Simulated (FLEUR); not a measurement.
# TiSe (P6_3/mmc) in FLEUR: notebook

The runs below take TiSe through band structure, equation of state, with LDA.

Everything below comes from runs of FLEUR MaX-R8.1 (later development tree). Logs are shortened: lines on timing, memory, paths and dates and some standing lists are left out, and cuts for length are marked.

## (1) Starting point

It takes space group P6_3/mmc (No. 194, hexagonal). The conventional cell has a = 3.559 Å, b = 3.559 Å, c = 6.220 Å, α = 90.00°, β = 90.00°, γ = 120.00°. Se (site symmetry -6m2) is surrounded by 6 Ti at 2.58 Å. Around Ti (site symmetry -3m) lie 6 Se at 2.58 Å.

## (2) Band structure, LDA

Input file inp.xml:

```xml
<?xml version="1.0" encoding="UTF-8" standalone="no"?>
<fleurInput fleurInputVersion="0.39">
   <comment>
      TiSe                                                                                                
   </comment>
   <calculationSetup>
      <cutoffs Kmax="4.34" Gmax="13.4" GmaxXC="13.4" numbands="0"/>
      <scfLoop itmax="60" minDistance="0.00001" maxIterBroyd="15" imix="Anderson" alpha="0.05" precondParam="0.0" spinf="2.0" sdNocoIR="T"/>
      <coreElectrons ctail="T" frcor="F" kcrel="0" coretail_lmax="0"/>
      <xcFunctional name="vwn" relativisticCorrections="F"/>
      <magnetism jspins="1"/>
      <soc l_soc="F" theta="0.0" phi="0.0" spav="F"/>
      <expertModes spex="0" secvar="F"/>
      <geometryOptimization l_f="F" forcealpha="1.0" forcemix="BFGS" epsdisp="0.00001" epsforce="0.00001"/>
      <ldaU l_linMix="F" mixParam="0.05" spinf="1.0"/>
   </calculationSetup>
   <cell>
      <bzIntegration valenceElectrons="56.0" mode="hist" fermiSmearingEnergy="0.00183747">
         <kPointListSelection listName="default-1"/>
         <!-- k-points included here -->
         <xi:include xmlns:xi="http://www.w3.org/2001/XInclude" href="kpts.xml"> </xi:include>
      </bzIntegration>
      <!-- symmetry operations included here -->
      <xi:include xmlns:xi="http://www.w3.org/2001/XInclude" href="sym.xml"> </xi:include>
      <bulkLattice scale="1.0">
[... 34 lines left out ...]
         <lo type="SCLO" l="1" n="3" eDeriv="0"/>
         <lo type="SCLO" l="1" n="3" eDeriv="1"/>
         <lo type="SCLO" l="2" n="3" eDeriv="2"/>
         <lo type="SCLO" l="3" n="4" eDeriv="2"/>
      </species>
   </atomSpecies>
   <atomGroups>
      <atomGroup species="Selenium (Se)">
         <relPos label="                   1">-1.000/3.000 1.000/3.000 -1.000/4.000</relPos>
         <relPos label="                   2">1.000/3.000 -1.000/3.000 1.000/4.000</relPos>
         <force calculate="T" relaxXYZ="TTT"/>
      </atomGroup>
      <atomGroup species="Titanium (Ti)">
         <relPos label="                   3">.0000000000 .0000000000 1.000/2.000</relPos>
         <relPos label="                   4">.0000000000 .0000000000 .0000000000</relPos>
         <force calculate="T" relaxXYZ="TTT"/>
      </atomGroup>
   </atomGroups>
   <output dos="F" band="F" slice="F">
      <checks vchk="F" cdinf="F"/>
      <bandDOS minEnergy="-.5*Htr" maxEnergy="0.5*Htr" sigma="0.015" storeEVData="T"/>
      <vacuumDOS vacdos="F" integ="F" star="F" nstars="0" locx1="0.0" locy1="0.0" locx2="0.0" locy2="0.0" nstm="0" tworkf="0.0"/>
      <unfoldingBand unfoldBand="F" supercellX="1" supercellY="1" supercellZ="1"/>
      <plotting iplot="0" polar="F">
         <plot TwoD="T" vec1="  1.0  0.0  0.0" vec2="  0.0  1.0  0.0" vec3="  0.0  0.0  1.0" zero="  0.0  0.0  0.0" file="plot"/>
      </plotting>
      <chargeDensitySlicing numkpt="0" minEigenval="0.0" maxEigenval="0.0" nnne="0" pallst="F"/>
      <specialOutput eonly="F"/>
      <moessbauerParams electricFieldGradient="T" isomerShift="T" coreHyperfine="T" valenceHyperfine="T"/>
      <magneticCircularDichroism mcd="F" energyLo="-10.0" energyUp="0.0"/>
   </output>
  <!-- We include the file relax.xml here to enable relaxations (see documentation) -->
  <xi:include xmlns:xi="http://www.w3.org/2001/XInclude" href="relax.xml"> <xi:fallback/> </xi:include>
</fleurInput>
```

Input file crystal.txt:

```
TiSe
&input cartesian=F /
3.5590000000  0.0000000000  0.0000000000
-1.7795000000  3.0821844121  0.0000000000
0.0000000000  0.0000000000  6.2200000000
1.8897261246
1.0 1.0 1.0

4
34 0.6666666666  0.3333333332  0.7500000000
34 0.3333333332  0.6666666666  0.2500000000
22 -0.0000000001  -0.0000000001  0.5000000000
22 -0.0000000001  -0.0000000001  0.0000000000

&kpt div1=9 div2=9 div3=5 gamma=T /
```

Input file inp.xml (bands):

```
<?xml version="1.0" encoding="UTF-8" standalone="no"?>
<fleurInput fleurInputVersion="0.39">
   <comment>
      TiSe                                                                                                
   </comment>
   <calculationSetup>
      <cutoffs Kmax="4.34" Gmax="13.4" GmaxXC="13.4" numbands="0"/>
      <scfLoop itmax="60" minDistance="0.00001" maxIterBroyd="15" imix="Anderson" alpha="0.05" precondParam="0.0" spinf="2.0" sdNocoIR="T"/>
      <coreElectrons ctail="T" frcor="F" kcrel="0" coretail_lmax="0"/>
      <xcFunctional name="vwn" relativisticCorrections="F"/>
      <magnetism jspins="1"/>
      <soc l_soc="F" theta="0.0" phi="0.0" spav="F"/>
      <expertModes spex="0" secvar="F"/>
      <geometryOptimization l_f="F" forcealpha="1.0" forcemix="BFGS" epsdisp="0.00001" epsforce="0.00001"/>
      <ldaU l_linMix="F" mixParam="0.05" spinf="1.0"/>
   </calculationSetup>
   <cell>
      <bzIntegration valenceElectrons="56.0" mode="hist" fermiSmearingEnergy="0.00183747">
         <kPointListSelection listName="path-1"/>
         <!-- k-points included here -->
         <xi:include xmlns:xi="http://www.w3.org/2001/XInclude" href="kpts.xml"> </xi:include>
      </bzIntegration>
      <!-- symmetry operations included here -->
      <xi:include xmlns:xi="http://www.w3.org/2001/XInclude" href="sym.xml"> </xi:include>
[... 35 lines left out ...]
         <lo type="SCLO" l="1" n="3" eDeriv="0"/>
         <lo type="SCLO" l="1" n="3" eDeriv="1"/>
         <lo type="SCLO" l="2" n="3" eDeriv="2"/>
         <lo type="SCLO" l="3" n="4" eDeriv="2"/>
      </species>
   </atomSpecies>
   <atomGroups>
      <atomGroup species="Selenium (Se)">
         <relPos label="                   1">-1.000/3.000 1.000/3.000 -1.000/4.000</relPos>
         <relPos label="                   2">1.000/3.000 -1.000/3.000 1.000/4.000</relPos>
         <force calculate="T" relaxXYZ="TTT"/>
      </atomGroup>
      <atomGroup species="Titanium (Ti)">
         <relPos label="                   3">.0000000000 .0000000000 1.000/2.000</relPos>
         <relPos label="                   4">.0000000000 .0000000000 .0000000000</relPos>
         <force calculate="T" relaxXYZ="TTT"/>
      </atomGroup>
   </atomGroups>
   <output dos="F" band="T" slice="F">
      <checks vchk="F" cdinf="F"/>
      <bandDOS minEnergy="-.5*Htr" maxEnergy="0.5*Htr" sigma="0.015" storeEVData="T"/>
      <vacuumDOS vacdos="F" integ="F" star="F" nstars="0" locx1="0.0" locy1="0.0" locx2="0.0" locy2="0.0" nstm="0" tworkf="0.0"/>
      <unfoldingBand unfoldBand="F" supercellX="1" supercellY="1" supercellZ="1"/>
      <plotting iplot="0" polar="F">
         <plot TwoD="T" vec1="  1.0  0.0  0.0" vec2="  0.0  1.0  0.0" vec3="  0.0  0.0  1.0" zero="  0.0  0.0  0.0" file="plot"/>
      </plotting>
      <chargeDensitySlicing numkpt="0" minEigenval="0.0" maxEigenval="0.0" nnne="0" pallst="F"/>
      <specialOutput eonly="F"/>
      <moessbauerParams electricFieldGradient="T" isomerShift="T" coreHyperfine="T" valenceHyperfine="T"/>
      <magneticCircularDichroism mcd="F" energyLo="-10.0" energyUp="0.0"/>
   </output>
  <!-- We include the file relax.xml here to enable relaxations (see documentation) -->
  <xi:include xmlns:xi="http://www.w3.org/2001/XInclude" href="relax.xml"> <xi:fallback/> </xi:include>
</fleurInput>
```

Potentials or basis: all-electron, FLAPW.

Run with:

```bash
> inpgen -f crystal.txt -profile fastHighL
> # inp.xml edited to the form shown
> fleur_MPI
> fleur_MPI   # second run, on inp.xml (bands)
```

Log:

```text
Welcome to FLEUR        (www.flapw.de)
      MaX-Release 8.1          (www.max-centre.eu)

 ========== k-point set info ==========
 Selected k-point list: default-1
 k-point list type: mesh
 9 x 9 x 5
 Number of k points: 36

 ------------Calculation Setup---------------------------
 Number of MPI-tasks      :            1
 Number of PE/node        :            1
 Number of OMP-threads    :            1
 Most efficient MPI parallelization for:
           1           2           3           4           6           9          12          18          36
 Additional eigenvalue parallelization possible
 Number of basis functions:          793
 Approximate size of matrices (H+S) per k-point:         0.009 GB
 --------------------------------------------------------
 Iteration:     1   Distance:       5.40529920 me/bohr^3
 Iteration:     2   Distance:       5.04917051 me/bohr^3
 Iteration:     3   Distance:       1.76919619 me/bohr^3
 Iteration:     4   Distance:       0.66241116 me/bohr^3
 Iteration:     5   Distance:       0.50760854 me/bohr^3
 Iteration:     6   Distance:       0.17746284 me/bohr^3
 Iteration:     7   Distance:       0.07885381 me/bohr^3
 Iteration:     8   Distance:       0.05450358 me/bohr^3
 Iteration:     9   Distance:       0.00960472 me/bohr^3
 Iteration:    10   Distance:       0.00902235 me/bohr^3
 Iteration:    11   Distance:       0.00141262 me/bohr^3
 Iteration:    12   Distance:       0.00020421 me/bohr^3
 Iteration:    13   Distance:       0.00017073 me/bohr^3
 Iteration:    14   Distance:       0.00002210 me/bohr^3
 Iteration:    15   Distance:       0.00002466 me/bohr^3
 Iteration:    16   Distance:       0.00001992 me/bohr^3
 Iteration:    17   Distance:       0.00000733 me/bohr^3

 ********************************************************************
 Run finished successfully
 Stop message:
   all done
 ********************************************************************
```

It took 85 s on 1 thread of Intel Xeon 6975P-C (Granite Rapids), shared host; peak memory 0.09 GiB.

What came out:

```yaml
Free_energy: -178463.4279 eV
Band_gap_along_the_path: none (metal or under the smearing width)
Valence_electrons_inside_the_program's_atomic_spheres: Se 14.27; Ti 10.16 (radii Se 2.26, Ti 2.26 bohr)
```

Levels at the corners of the path, in eV from the Fermi level:
| point | band 25 | band 26 | band 27 | band 28 | band 29 | band 30 | band 31 | band 32 |
| --- | --- | --- | --- | --- | --- | --- | --- | --- |
| Γ | -1.89 | -1.64 | -1.64 | -0.46 | -0.46 | -0.44 | -0.44 | 1.16 |
| M | -4.45 | -3.34 | -2.03 | -0.29 | 0.66 | 1.08 | 1.26 | 1.40 |
| K | -4.92 | -4.46 | 0.13 | 0.35 | 0.35 | 0.49 | 0.49 | 1.46 |
| Γ | -1.89 | -1.64 | -1.64 | -0.46 | -0.46 | -0.44 | -0.44 | 1.16 |
| A | -3.38 | -3.38 | 0.09 | 0.09 | 0.09 | 0.09 | 0.12 | 0.12 |
| L | -3.97 | -3.97 | -1.03 | -1.03 | 1.20 | 1.20 | 1.42 | 1.42 |
| H | -4.64 | -4.64 | -0.28 | -0.28 | 0.78 | 0.78 | 1.43 | 1.43 |
| A | -3.38 | -3.38 | 0.09 | 0.09 | 0.09 | 0.09 | 0.12 | 0.12 |
| L | -3.97 | -3.97 | -1.03 | -1.03 | 1.20 | 1.20 | 1.42 | 1.42 |
| M | -4.45 | -3.34 | -2.03 | -0.29 | 0.66 | 1.08 | 1.26 | 1.40 |
| K | -4.92 | -4.46 | 0.13 | 0.35 | 0.35 | 0.49 | 0.49 | 1.46 |
| H | -4.64 | -4.64 | -0.28 | -0.28 | 0.78 | 0.78 | 1.43 | 1.43 |

Core levels (eV from the Fermi level):
```
atom                                                                                                 levels
1 Se  1s1/2 -12475.0, 2s1/2 -1599.5, 2p1/2 -1435.8, 2p3/2 -1394.2, 3s1/2 -208.1, 3p1/2 -152.2, 3p3/2 -146.3
2 Se  1s1/2 -12475.0, 2s1/2 -1599.5, 2p1/2 -1435.8, 2p3/2 -1394.2, 3s1/2 -208.1, 3p1/2 -152.2, 3p3/2 -146.3
3 Ti                                                1s1/2 -4849.8, 2s1/2 -529.9, 2p1/2 -442.2, 2p3/2 -436.5
4 Ti                                                1s1/2 -4849.8, 2s1/2 -529.9, 2p1/2 -442.2, 2p3/2 -436.5
```

## (3) Equation of state, LDA, 16.03 Å³/atom (volume scaled by 0.94)

Changes to inp.xml since step 2:

```diff
@@ -6,3 +6,3 @@
    <calculationSetup>
-      <cutoffs Kmax="4.34" Gmax="13.4" GmaxXC="13.4" numbands="0"/>
+      <cutoffs Kmax="4.47" Gmax="13.9" GmaxXC="13.9" numbands="0"/>
       <scfLoop itmax="60" minDistance="0.00001" maxIterBroyd="15" imix="Anderson" alpha="0.05" precondParam="0.0" spinf="2.0" sdNocoIR="T"/>
@@ -24,3 +24,3 @@
       <xi:include xmlns:xi="http://www.w3.org/2001/XInclude" href="sym.xml"> </xi:include>
-      <bulkLattice scale="1.0">
+      <bulkLattice scale="0.9795861087">
          <bravaisMatrix>
@@ -34,3 +34,3 @@
       <species name="Selenium (Se)" element="Se" atomicNumber="34">
-         <mtSphere radius="2.26" gridPoints="747" logIncrement="0.017"/>
+         <mtSphere radius="2.19" gridPoints="747" logIncrement="0.017"/>
          <atomicCutoffs lmax="9" lnonsphr="9"/>
@@ -49,3 +49,3 @@
       <species name="Titanium (Ti)" element="Ti" atomicNumber="22">
-         <mtSphere radius="2.26" gridPoints="747" logIncrement="0.016"/>
+         <mtSphere radius="2.19" gridPoints="747" logIncrement="0.016"/>
          <atomicCutoffs lmax="9" lnonsphr="9"/>
```

Potentials or basis: all-electron, FLAPW.

Run with:

```bash
> inpgen -f crystal.txt -profile fastHighL
> # inp.xml edited to the form shown
> fleur_MPI
```

Log:

```text
Welcome to FLEUR        (www.flapw.de)
      MaX-Release 8.1          (www.max-centre.eu)

 ========== k-point set info ==========
 Selected k-point list: default-1
 k-point list type: mesh
 9 x 9 x 5
 Number of k points: 36

 ------------Calculation Setup---------------------------
 Number of MPI-tasks      :            1
 Number of PE/node        :            1
 Number of OMP-threads    :            1
 Most efficient MPI parallelization for:
           1           2           3           4           6           9          12          18          36
 Additional eigenvalue parallelization possible
 Number of basis functions:          805
 Approximate size of matrices (H+S) per k-point:         0.010 GB
 --------------------------------------------------------
 Iteration:     1   Distance:       5.57344107 me/bohr^3
 Iteration:     2   Distance:       5.20724885 me/bohr^3
 Iteration:     3   Distance:       1.84107441 me/bohr^3
 Iteration:     4   Distance:       0.62566430 me/bohr^3
 Iteration:     5   Distance:       0.49472710 me/bohr^3
 Iteration:     6   Distance:       0.15450309 me/bohr^3
 Iteration:     7   Distance:       0.04900442 me/bohr^3
 Iteration:     8   Distance:       0.04543137 me/bohr^3
 Iteration:     9   Distance:       0.00631044 me/bohr^3
 Iteration:    10   Distance:       0.00174625 me/bohr^3
 Iteration:    11   Distance:       0.00074759 me/bohr^3
 Iteration:    12   Distance:       0.00016162 me/bohr^3
 Iteration:    13   Distance:       0.00012087 me/bohr^3
 Iteration:    14   Distance:       0.00002839 me/bohr^3
 Iteration:    15   Distance:       0.00000139 me/bohr^3

 ********************************************************************
 Run finished successfully
 Stop message:
   all done
 ********************************************************************
```

out.xml (last iteration):

```text
<iteration numberForCurrentRun="   15" overallNumber="   15">
         <energyParameters units="Htr">
            <atomicEP atomType="1" spin="1" branch="4s" branchLowest="-7.22" branchHighest="0.61" value="-0.1455260263"/>
            <atomicEP atomType="1" spin="1" branch="4p" branchLowest="-5.02" branchHighest="1.33" value="0.1670994030"/>
            <atomicEP atomType="1" spin="1" branch="4d" branchLowest="-1.36" branchHighest="2.58" value="0.4100838246"/>
            <atomicEP atomType="1" spin="1" branch="4f" branchLowest="-9.99" branchHighest="3.52" value="0.5739456008"/>
            <loAtomicEP atomType="1" spin="1" branch="3d" branchLowest="-9.99" branchHighest="-1.36" value="-1.3679030196"/>
            <loAtomicEP atomType="1" spin="1" branch="4s" branchLowest="-7.22" branchHighest="0.61" value="-0.1455260263"/>
            <loAtomicEP atomType="1" spin="1" branch="4p" branchLowest="-5.02" branchHighest="1.33" value="0.1646159673"/>
            <loAtomicEP atomType="1" spin="1" branch="4f" branchLowest="-9.99" branchHighest="3.52" value="0.5739481510"/>
            <atomicEP atomType="2" spin="1" branch="4s" branchLowest="-1.59" branchHighest="2.99" value="0.2126085737"/>
            <atomicEP atomType="2" spin="1" branch="4p" branchLowest="-0.68" branchHighest="3.51" value="0.3205681062"/>
            <atomicEP atomType="2" spin="1" branch="3d" branchLowest="-9.99" branchHighest="0.75" value="0.3676808848"/>
            <atomicEP atomType="2" spin="1" branch="4f" branchLowest="-9.99" branchHighest="3.64" value="0.6005736631"/>
            <loAtomicEP atomType="2" spin="1" branch="3s" branchLowest="-19.04" branchHighest="-1.59" value="-1.6515187884"/>
            <loAtomicEP atomType="2" spin="1" branch="3p" branchLowest="-15.67" branchHighest="-0.68" value="-0.7942743249"/>
            <loAtomicEP atomType="2" spin="1" branch="3p" branchLowest="-15.67" branchHighest="-0.68" value="-0.7942743249"/>
            <loAtomicEP atomType="2" spin="1" branch="3d" branchLowest="-9.99" branchHighest="0.75" value="0.3674403050"/>
            <loAtomicEP atomType="2" spin="1" branch="4f" branchLowest="-9.99" branchHighest="3.64" value="0.6005766387"/>
         </energyParameters>
         <eigenvalues>
            <eigenvaluesAt spin="1" ikpt="1" k_x="0.00000000" k_y="0.00000000" k_z="0.00000000">
                      -1.6520200178       -1.6509634882       -1.3702009011       -1.3702009011       -1.3701783649
[... 85 lines left out ...]
            </coreIsomerShift>
            <isomerShift atomType="1" nucleusRadius="0.0001013" averageDensity="39840.52313"/>
            <isomerShift atomType="2" nucleusRadius="0.0000858" averageDensity="8465.01367"/>
            <electricFieldGradient atomType="1" VXX="-0.05503" VYY="-0.05503" VZZ="0.11005" asymParam="0.00000">
            </electricFieldGradient>
            <electricFieldGradient atomType="2" VXX="0.16297" VYY="0.16297" VZZ="-0.32594" asymParam="0.00000">
            </electricFieldGradient>
         </moessbauerParams>
         <totalEnergy                                    value="    -6558.4090240745" units="Htr">
            <sumOfEigenvalues                            value="    -3785.2180321524">
               <coreElectrons value="-3745.7685899389"/>
               <valenceElectrons value="-39.4494422135"/>
            </sumOfEigenvalues>
            <densityCoulombPotentialIntegral value="-10141.5300919615"/>
            <densityEffectivePotentialIntegral value="-10473.5658392902"/>
            <chargeDenXCDenIntegral value="-250.7536248252"/>
            <FockExchangeEnergyValence value="0.0000000000"/>
            <FockExchangeEnergyCore value="0.0000000000"/>
            <atomTypeDependentContributions atomType="1">
               <electronNucleiInteractionDifferentMTs value="5843.7860816425"/>
               <MadelungTerm value="-39.5568805934"/>
            </atomTypeDependentContributions>
            <atomTypeDependentContributions atomType="2">
               <electronNucleiInteractionDifferentMTs value="2016.9102985639"/>
               <MadelungTerm value="-24.9848996067"/>
            </atomTypeDependentContributions>
            <tkbTimesEntropy value="0.0011423610"/>
            <freeEnergy value="-6558.4101664355"/>
            <extrapolationTo0K value="-6558.4095952550"/>
         </totalEnergy>
         <densityConvergence units="me/bohr^3">
            <chargeDensity spin="1" distance="0.0000013906"/>
         </densityConvergence>
      </iteration>
```

Wall time 71 s (1 thread of Intel Xeon 6975P-C (Granite Rapids), shared host); peak memory 0.09 GiB.

Results:

* Free energy: -178463.4322 eV
* Band gap on the k mesh: none (metal or under the smearing width)
* Valence electrons inside the program's atomic spheres: Se 14.08; Ti 10.08 (radii Se 2.19, Ti 2.19 bohr)

## (4) Equation of state, LDA, 16.38 Å³/atom (volume scaled by 0.96)

Changes to inp.xml since step 3:

```diff
@@ -24,3 +24,3 @@
       <xi:include xmlns:xi="http://www.w3.org/2001/XInclude" href="sym.xml"> </xi:include>
-      <bulkLattice scale="0.9795861087">
+      <bulkLattice scale="0.9864848297">
          <bravaisMatrix>
```

Run with:

```bash
> inpgen -f crystal.txt -profile fastHighL
> # inp.xml edited to the form shown
> fleur_MPI
```

Run time: 74 s. Hardware: 1 thread of Intel Xeon 6975P-C (Granite Rapids), shared host; peak memory 0.08 GiB.

It converged, with:

- Free energy: -178463.4541 eV
- Band gap on the k mesh: none (metal or under the smearing width)
- Valence electrons inside the program's atomic spheres: Se 14.06; Ti 10.05 (radii Se 2.19, Ti 2.19 bohr)

## (5) Equation of state, LDA, 17.06 Å³/atom

Changes to inp.xml since step 4:

```diff
@@ -24,3 +24,3 @@
       <xi:include xmlns:xi="http://www.w3.org/2001/XInclude" href="sym.xml"> </xi:include>
-      <bulkLattice scale="0.9864848297">
+      <bulkLattice scale="1.0000000000">
          <bravaisMatrix>
```

Run with:

```bash
> inpgen -f crystal.txt -profile fastHighL
> # inp.xml edited to the form shown
> fleur_MPI
```

It took 90 s on 1 thread of Intel Xeon 6975P-C (Granite Rapids), shared host; peak memory 0.09 GiB.

The run converged. Its results:

```
Free energy                                           : -178463.4270 eV
Band gap on the k mesh                                : none (metal or under the smearing width)
Valence electrons inside the program's atomic spheres : Se 14.03; Ti 10.01 (radii Se 2.19, Ti 2.19 bohr)
```

(Continued in part 2 of 2.)
